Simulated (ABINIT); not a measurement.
# CaCl2 (P4_2/mnm) in ABINIT: reference runs

Aim: a first look at CaCl2 with PBE, on the cell as given and on a disturbed one.

Everything below comes from runs of ABINIT 10.8.3 (patched build). Logs are shortened: lines on timing, memory, paths and dates and some standing lists are left out, and cuts for length are marked. The log counts tension as positive stress, the text compression.

**1. The crystal as given**

The structure is tetragonal, space group P4_2/mnm (No. 136). Conventional cell: a = 6.405 Å, b = 6.405 Å, c = 4.184 Å, α = 90.00°, β = 90.00°, γ = 90.00°. Around Ca (site symmetry mmm) lie 6 Cl at 2.75 Å. Cl (site symmetry m2m) is surrounded by 3 Ca at 2.75 Å.

The cell comes from a database or a generator and needn't be the stable form of this composition.

**2. Single point, PBE**

run.abi reads:

```
# Pseudopotentials
pp_dirpath "./"
pseudos "Ca.GGA_PBE-JTH.xml, Cl.GGA_PBE-JTH.xml"

# Structure
structure "poscar:POSCAR"
natom 6

# Plane-wave basis
ecut 25.0
pawecutdg 47.0
pawxcdev 0

# k points
kptopt 1
ngkpt 4 4 7
nshiftk 1
shiftk 0.0 0.0 0.0

# Exchange and correlation
ixc 11

# Bands and occupations
nband 29
occopt 3
tsmear 0.05 eV

# SCF cycle
nstep 100
tolvrs 1.0e-9

# Output
iomode 3
prtwf 0
prteig 0
prtebands 0
enunit 1
prtden 1
prtvha 1
prtvclmb 1
prtpot 1
```

POSCAR reads:

```
CaCl2
1.0
    6.4052384500      0.0000000000      0.0000000000
    0.0000000000      6.4052384500      0.0000000000
    0.0000000000      0.0000000000      4.1843254500
Ca Cl
2 4
Direct
    0.0000000000      0.0000000000      0.0000000000  Ca
    0.5000000000      0.5000000000      0.5000000000  Ca
    0.1967961300      0.8032038700      0.5000000000  Cl
    0.3032038700      0.3032038700      0.0000000000  Cl
    0.8032038700      0.1967961300      0.5000000000  Cl
    0.6967961300      0.6967961300      0.0000000000  Cl
```

Potentials or basis: JTH PAW PBE v2.0.

Started as:

```console
$ abinit run.abi > log 2>&1
```

run.abo:

```text
.Version 10.8.3 of ABINIT
 Symmetries : space group P4_2/m n m (#136); Bravais tP (primitive tetrag.)
================================================================================
 Values of the parameters that define the memory need of the present run
     intxc =       0    ionmov =       0      iscf =      17    lmnmax =      18
     lnmax =       6     mgfft =      60  mpssoang =       3    mqgrid =    3736
     natom =       6  nloc_mem =       2    nspden =       1   nspinor =       1
    nsppol =       1      nsym =      16    n1xccc =       1    ntypat =       2
    occopt =       3   xclevel =       2
       mpw =        6942          nfft =      129600          nkpt =          24
 PAW method is used; the additional fine FFT grid is defined by:
   mgfftf=        80    nfftf =    320000
================================================================================
================================================================================

--------------------------------------------------------------------------------
------------- Echo of variables that govern the present computation ------------
--------------------------------------------------------------------------------
 -outvars: echo values of preprocessed input variables --------
            acell      1.0000000000E+00  1.0000000000E+00  1.0000000000E+00 Bohr
              amu      4.00780000E+01  3.54527000E+01
             ecut      2.50000000E+01 Hartree
           enunit           1
              ixc          11
         kptrlatt        4    0    0      0    4    0      0    0    7
          kptrlen      4.84165858E+01
            natom           6
            nband          29
            ngfft          60      60      36
          ngfftdg          80      80      50
             nkpt          24
            nstep         100
             nsym          16
           ntypat           2
           occopt           3
        pawecutdg      4.70000000E+01 Hartree
         pawxcdev           0
        prtebands           0
           prteig           0
           prtpot           1
         prtvclmb           1
           prtvha           1
            prtwf           0
            rprim      1.2104146442E+01  0.0000000000E+00  0.0000000000E+00
                       0.0000000000E+00  1.2104146442E+01  0.0000000000E+00
                       0.0000000000E+00  0.0000000000E+00  7.9072291222E+00
          spgroup         136
           tolvrs      1.00000000E-09
           tsmear      1.83746611E-03 Hartree
            typat      1  1  2  2  2  2
           useylm           1
           xangst      0.0000000000E+00  0.0000000000E+00  0.0000000000E+00
                       3.2026192250E+00  3.2026192250E+00  2.0921627250E+00
                       1.2605261387E+00  5.1447123113E+00  2.0921627250E+00
[... 192 lines left out ...]
 frms,max,avg= 2.5612954E-03 3.8419431E-03   0.000E+00  0.000E+00  0.000E+00 e/A
 length scales=  1.000000000000  1.000000000000  1.000000000000 bohr
              =  0.529177210544  0.529177210544  0.529177210544 angstroms
 Fermi (or HOMO) energy (eV) =   2.88538   Average Vxc (eV)=  -8.02245
 Eigenvalues (   eV  ) for nkpt=  24  k points:
 kpt#   1, nband= 29, wtk=  0.00893, kpt=  0.0000  0.0000  0.0000 (reduced coord)
 -38.02456  -38.02340  -19.08547  -19.08547  -19.03845  -19.03845  -19.02003  -19.01456
 -12.64324  -12.26627  -12.15117  -12.15117   -2.28783   -1.36312   -1.23162   -0.84063
  -0.84063   -0.76267   -0.76267   -0.72442   -0.01879    0.22774    0.22774    0.48236
   5.82250    5.98921    6.37185    6.75806    6.75954
 prteigrs : prtvol=0 or 1, do not print more k-points.

--- !EnergyTerms
iteration_state     : {dtset: 1, }
comment             : Components of total free energy in Hartree
kinetic             :  4.66910047081762E+01
hartree             :  3.44735249366810E+01
xc                  : -2.79666668764582E+01
Ewald energy        : -9.04307422249112E+01
psp_core            :  2.12415288722805E+00
local_psp           : -1.17530420034342E+02
PAW spherical_terms :  1.75219019356891E+01
internal            : -1.35117244667937E+02
'-kT*entropy'       :  3.75981243595614E-15
total_energy        : -1.35117244667937E+02
total_energy_eV     : -3.67672753315194E+03
...

--- !EnergyTermsDC
iteration_state     : {dtset: 1, }
comment             : '"Double-counting" decomposition of free energy'
band_energy         : -1.82601757461656E+01
Ewald energy        : -9.04307422249112E+01
psp_core            :  2.12415288722805E+00
xc_dc               : -3.08377199630451E+01
PAW spherical_terms :  2.28724028330132E+00
internal            : -1.35117244763593E+02
'-kT*entropy'       :  3.75981243595614E-15
total_energy_dc     : -1.35117244763593E+02
total_energy_dc_eV  : -3.67672753575487E+03
...

--- !EnergyTermsWithPAWCore
iteration_state     : {dtset: 1, }
comment             : 'Components of total free energy, including PAW core contributions'
Total energy        : -3.20732134565211E+03
Total energy DC     : -3.20732134574777E+03
Total energy (eV)   : -8.72756599515192E+04
Total energy DC (eV): -8.72756599541221E+04
...

 Cartesian components of stress tensor (hartree/bohr^3)
  sigma(1 1)= -2.06390590E-05  sigma(3 2)=  0.00000000E+00
  sigma(2 2)= -2.06390590E-05  sigma(3 1)=  0.00000000E+00
  sigma(3 3)= -1.84041673E-05  sigma(2 1)=  0.00000000E+00

-Cartesian components of stress tensor (GPa)         [Pressure=  5.8530E-01 GPa]
- sigma(1 1)= -6.07222081E-01  sigma(3 2)=  0.00000000E+00
- sigma(2 2)= -6.07222081E-01  sigma(3 1)=  0.00000000E+00
- sigma(3 3)= -5.41469295E-01  sigma(2 1)=  0.00000000E+00

== END DATASET(S) ==============================================================
================================================================================

 -outvars: echo values of variables after computation  --------
            acell      1.0000000000E+00  1.0000000000E+00  1.0000000000E+00 Bohr
           etotal     -1.3511724476E+02
            fcart     -0.0000000000E+00 -0.0000000000E+00 -0.0000000000E+00
                      -0.0000000000E+00 -0.0000000000E+00 -0.0000000000E+00
                      -7.4713897567E-05  7.4713897567E-05 -6.3849291774E-30
                       7.4713897567E-05  7.4713897567E-05  6.3849291774E-30
                       7.4713897567E-05 -7.4713897567E-05  6.3849291774E-30
                      -7.4713897567E-05 -7.4713897567E-05 -6.3849291774E-30
            rprim      1.2104146442E+01  0.0000000000E+00  0.0000000000E+00
                       0.0000000000E+00  1.2104146442E+01  0.0000000000E+00
                       0.0000000000E+00  0.0000000000E+00  7.9072291222E+00
           strten     -2.0639059027E-05 -2.0639059027E-05 -1.8404167267E-05
                       0.0000000000E+00  0.0000000000E+00  0.0000000000E+00
           xangst      0.0000000000E+00  0.0000000000E+00  0.0000000000E+00
                       3.2026192250E+00  3.2026192250E+00  2.0921627250E+00
                       1.2605261387E+00  5.1447123113E+00  2.0921627250E+00
                       1.9420930863E+00  1.9420930863E+00  0.0000000000E+00
                       5.1447123113E+00  1.2605261387E+00  2.0921627250E+00
                       4.4631453637E+00  4.4631453637E+00  0.0000000000E+00
             xred      0.0000000000E+00  0.0000000000E+00  0.0000000000E+00
                       5.0000000000E-01  5.0000000000E-01  5.0000000000E-01
                       1.9679613000E-01  8.0320387000E-01  5.0000000000E-01
                       3.0320387000E-01  3.0320387000E-01  0.0000000000E+00
                       8.0320387000E-01  1.9679613000E-01  5.0000000000E-01
                       6.9679613000E-01  6.9679613000E-01  0.0000000000E+00
 Calculation completed.
```

Run time: 3.5 min. Hardware: 1 thread of Arm Neoverse V1, shared host; peak memory 0.32 GiB.

What came out:

```yaml
Free_energy: -3676.7275 eV
Pressure: 0.6 GPa
Largest_force: 0.005 eV/Å
Band_gap_on_the_k_mesh: 5.34 eV, direct
Valence_electrons_inside_the_program's_atomic_spheres: Ca 7.40; Cl 4.38
```

Forces in eV/Å, atoms in the order of the input:
```
Ca   0.000  0.000  0.000
Ca   0.000  0.000  0.000
Cl  -0.004  0.004  0.000
Cl   0.004  0.004  0.000
Cl   0.004 -0.004  0.000
Cl  -0.004 -0.004  0.000
```

Levels at points of the mesh, in eV from the valence-band top:
```csv
k point,band 22,band 23,band 24,band 25,band 26,band 27
"(0.00, 0.00, 0.00)",-0.25,-0.25,0.00,5.34,5.51,5.89
"(0.50, 0.00, 0.00)",-0.82,-0.31,-0.31,5.75,5.75,6.55
"(0.50, 0.50, 0.00)",-0.65,-0.63,-0.63,5.62,5.62,6.32
```

Caveat: an odd mesh through Γ misses points on the zone boundary, where band edges often lie.

**3. Single point, PBE (atoms moved at random, drawn with an rms of 0.05 Å)**

run.abi reads:

```
# Pseudopotentials
pp_dirpath "./"
pseudos "Ca.GGA_PBE-JTH.xml, Cl.GGA_PBE-JTH.xml"

# Structure
acell 3*1.0
rprim
    12.1041464334     0.0000000000     0.0000000000
     0.0000000000    12.1041464334     0.0000000000
     0.0000000000     0.0000000000     7.9072291168
ntypat 2
znucl 20 17
natom 6
typat 1 1 2 2 2 2
xred
     0.0057160000     0.0079290000     0.0055290000
     0.5021340000     0.5013370000     0.4915650000
     0.1937990000     0.8049430000     0.4930570000
     0.3105340000     0.2975190000     0.0005740000
     0.8035930000     0.1986960000     0.4986740000
     0.6965770000     0.6917570000    -0.0077380000
chkprim 0
chksymtnons 0
tolsym 1.0e-6

# Plane-wave basis
ecut 25.0
pawecutdg 47.0
pawxcdev 0

# k points
kptopt 1
ngkpt 4 4 7
nshiftk 1
shiftk 0.0 0.0 0.0

# Exchange and correlation
ixc 11

# Bands and occupations
nband 29
occopt 3
tsmear 0.00183747

# SCF cycle
nstep 100
tolvrs 1.0e-9

# Output
iomode 3
prtwf 0
prtden 0
prteig 0
prtebands 0
enunit 2
prtvol 2
```

Potentials or basis: JTH PAW PBE v2.0.

Started as:

```console
$ abinit run.abi > log 2>&1
```

run.abo:

```text
.Version 10.8.3 of ABINIT
 Symmetries : space group P1 (#  1); Bravais aP (primitive triclinic)
================================================================================
 Values of the parameters that define the memory need of the present run
     intxc =       0    ionmov =       0      iscf =      17    lmnmax =      18
     lnmax =       6     mgfft =      60  mpssoang =       3    mqgrid =    3736
     natom =       6  nloc_mem =       2    nspden =       1   nspinor =       1
    nsppol =       1      nsym =       1    n1xccc =       1    ntypat =       2
    occopt =       3   xclevel =       2
       mpw =        6942          nfft =      129600          nkpt =          58
 PAW method is used; the additional fine FFT grid is defined by:
   mgfftf=        80    nfftf =    320000
================================================================================
================================================================================

--------------------------------------------------------------------------------
[... 1468 lines left out ...]
                       6.9407582717E-04  1.5753743331E-03 -1.5013845216E-03
                       8.4346829719E-04 -6.2933832723E-04  1.0407395667E-03
                       2.0526729152E-03  3.3346946870E-03  1.0861902526E-05
            rprim      1.2104146433E+01  0.0000000000E+00  0.0000000000E+00
                       0.0000000000E+00  1.2104146433E+01  0.0000000000E+00
                       0.0000000000E+00  0.0000000000E+00  7.9072291168E+00
           strten     -2.4078968956E-05 -2.2689435454E-05 -2.3048614066E-05
                      -3.0081278031E-07 -4.3918218418E-06 -1.5677003284E-06
           xangst      3.6612342955E-02  5.0787135636E-02  2.3135135397E-02
                       3.2162880017E+00  3.2111830266E+00  2.0568679384E+00
                       1.2413288055E+00  5.1558518502E+00  2.0631109520E+00
                       1.9890443155E+00  1.9056801371E+00  2.4018028067E-03
                       5.1472047782E+00  1.2726952582E+00  2.0866143080E+00
                       4.4617417808E+00  4.4308685314E+00 -3.2378310310E-02
             xred      5.7160000000E-03  7.9290000000E-03  5.5290000000E-03
                       5.0213400000E-01  5.0133700000E-01  4.9156500000E-01
                       1.9379900000E-01  8.0494300000E-01  4.9305700000E-01
                       3.1053400000E-01  2.9751900000E-01  5.7400000000E-04
                       8.0359300000E-01  1.9869600000E-01  4.9867400000E-01
                       6.9657700000E-01  6.9175700000E-01 -7.7380000000E-03
 Calculation completed.
```

Wall time 11 min (1 thread of Arm Neoverse V1, shared host); peak memory 0.46 GiB.

Results:

```
Free energy                                           : -3676.7103 eV
Pressure                                              : 0.7 GPa
Largest force                                         : 0.314 eV/Å
Band gap on the k mesh                                : 5.36 eV, direct
Valence electrons inside the program's atomic spheres : Ca 7.40; Cl 4.38, 4.39
```

Forces in eV/Å, atoms in the order of the input:
```
Ca  -0.198 -0.182 -0.162
Ca  -0.048  0.032  0.089
Cl   0.061 -0.070  0.096
Cl   0.036  0.081 -0.077
Cl   0.043 -0.032  0.054
Cl   0.106  0.171  0.001
```

Stress tensor (GPa, compression positive):
```
0.71 0.05 0.13
0.05 0.67 0.01
0.13 0.01 0.68
```

Levels at points of the mesh, in eV from the valence-band top:
| k point | band 22 | band 23 | band 24 | band 25 | band 26 | band 27 |
| --- | --- | --- | --- | --- | --- | --- |
| (0.00, 0.00, 0.00) | -0.26 | -0.25 | 0.00 | 5.36 | 5.51 | 5.91 |
| (0.50, 0.00, 0.00) | -0.80 | -0.36 | -0.29 | 5.75 | 5.77 | 6.51 |
| (0.00, 0.50, 0.00) | -0.82 | -0.34 | -0.29 | 5.76 | 5.77 | 6.56 |
| (0.50, 0.50, 0.00) | -0.67 | -0.58 | -0.58 | 5.63 | 5.65 | 6.33 |

Caveat: an odd mesh through Γ misses points on the zone boundary, where band edges often lie.

**4. Single point, PBE (atoms moved at random, drawn with an rms of 0.05 Å)**

run.abi reads:

```
pp_dirpath "./"
pseudos "Ca.GGA_PBE-JTH.xml, Cl.GGA_PBE-JTH.xml"

acell 3*1.0 Angstrom
rprim
     6.4052384500     0.0000000000     0.0000000000
     0.0000000000     6.4052384500     0.0000000000
     0.0000000000     0.0000000000     4.1843254500
ntypat 2
znucl 20 17
natom 6
typat 1 1 2 2 2 2
xred
     0.0057160000     0.0079290000     0.0055290000
     0.5021340000     0.5013370000     0.4915650000
     0.1937990000     0.8049430000     0.4930570000
     0.3105340000     0.2975190000     0.0005740000
     0.8035930000     0.1986960000     0.4986740000
     0.6965770000     0.6917570000    -0.0077380000
chkprim 0
chksymtnons 0
tolsym 1.0e-6

ecut 25.0
pawecutdg 47.0
pawxcdev 0

kptopt 1
ngkpt 4 4 7
nshiftk 1
shiftk 0.0 0.0 0.0

ixc 11

nband 29
occopt 3
tsmear 0.05 eV

nstep 100
tolvrs 1.0e-9

iomode 3
prtwf 0
prtden 0
prteig 0
prtebands 0
```

Potentials or basis: JTH PAW PBE v2.0.

Started as:

```console
$ abinit run.abi > log 2>&1
```

run.abo:

```text
.Version 10.8.3 of ABINIT
 Symmetries : space group P1 (#  1); Bravais aP (primitive triclinic)
================================================================================
 Values of the parameters that define the memory need of the present run
     intxc =       0    ionmov =       0      iscf =      17    lmnmax =      18
     lnmax =       6     mgfft =      60  mpssoang =       3    mqgrid =    3736
     natom =       6  nloc_mem =       2    nspden =       1   nspinor =       1
    nsppol =       1      nsym =       1    n1xccc =       1    ntypat =       2
    occopt =       3   xclevel =       2
       mpw =        6942          nfft =      129600          nkpt =          58
 PAW method is used; the additional fine FFT grid is defined by:
   mgfftf=        80    nfftf =    320000
================================================================================
================================================================================

--------------------------------------------------------------------------------
------------- Echo of variables that govern the present computation ------------
--------------------------------------------------------------------------------
 -outvars: echo values of preprocessed input variables --------
            acell      1.8897261259E+00  1.8897261259E+00  1.8897261259E+00 Bohr
              amu      4.00780000E+01  3.54527000E+01
          chkprim           0
      chksymtnons           0
             ecut      2.50000000E+01 Hartree
[... 292 lines left out ...]
- sigma(1 1)= -7.08427657E-01  sigma(3 2)= -8.85021724E-03
- sigma(2 2)= -6.67546169E-01  sigma(3 1)= -1.29211858E-01
- sigma(3 3)= -6.78113554E-01  sigma(2 1)= -4.61233362E-02

== END DATASET(S) ==============================================================
================================================================================

 -outvars: echo values of variables after computation  --------
            acell      1.8897261259E+00  1.8897261259E+00  1.8897261259E+00 Bohr
           etotal     -1.3511661233E+02
            fcart     -3.8440936617E-03 -3.5462090590E-03 -3.1496785176E-03
                      -9.3544693426E-04  6.3173807669E-04  1.7237291511E-03
                       1.1893235857E-03 -1.3662596208E-03  1.8757323999E-03
                       6.9407583096E-04  1.5753743360E-03 -1.5013845167E-03
                       8.4346834103E-04 -6.2933836812E-04  1.0407395637E-03
                       2.0526728382E-03  3.3346946352E-03  1.0861919658E-05
            rprim      6.4052384500E+00  0.0000000000E+00  0.0000000000E+00
                       0.0000000000E+00  6.4052384500E+00  0.0000000000E+00
                       0.0000000000E+00  0.0000000000E+00  4.1843254500E+00
           strten     -2.4078966641E-05 -2.2689433112E-05 -2.3048611237E-05
                      -3.0081276964E-07 -4.3918217917E-06 -1.5677003341E-06
           xangst      3.6612342980E-02  5.0787135670E-02  2.3135135413E-02
                       3.2162880039E+00  3.2111830288E+00  2.0568679398E+00
                       1.2413288064E+00  5.1558518537E+00  2.0631109534E+00
                       1.9890443168E+00  1.9056801384E+00  2.4018028083E-03
                       5.1472047818E+00  1.2726952591E+00  2.0866143095E+00
                       4.4617417838E+00  4.4308685345E+00 -3.2378310332E-02
             xred      5.7160000000E-03  7.9290000000E-03  5.5290000000E-03
                       5.0213400000E-01  5.0133700000E-01  4.9156500000E-01
                       1.9379900000E-01  8.0494300000E-01  4.9305700000E-01
                       3.1053400000E-01  2.9751900000E-01  5.7400000000E-04
                       8.0359300000E-01  1.9869600000E-01  4.9867400000E-01
                       6.9657700000E-01  6.9175700000E-01 -7.7380000000E-03
 Calculation completed.
```

Run time: 10 min. Hardware: 1 thread of Arm Neoverse V1, shared host; peak memory 0.45 GiB.

Results:

```yaml
Free_energy: -3676.7103 eV
Pressure: 0.7 GPa
Largest_force: 0.314 eV/Å
Band_gap_on_the_k_mesh: 5.36 eV, direct
Valence_electrons_inside_the_program's_atomic_spheres: Ca 7.40; Cl 4.38, 4.39
```

Forces on the atoms (eV/Å):
```
Ca  -0.198 -0.182 -0.162
Ca  -0.048  0.032  0.089
Cl   0.061 -0.070  0.096
Cl   0.036  0.081 -0.077
Cl   0.043 -0.032  0.054
Cl   0.106  0.171  0.001
```

Caveat: an odd mesh through Γ misses points on the zone boundary, where band edges often lie.
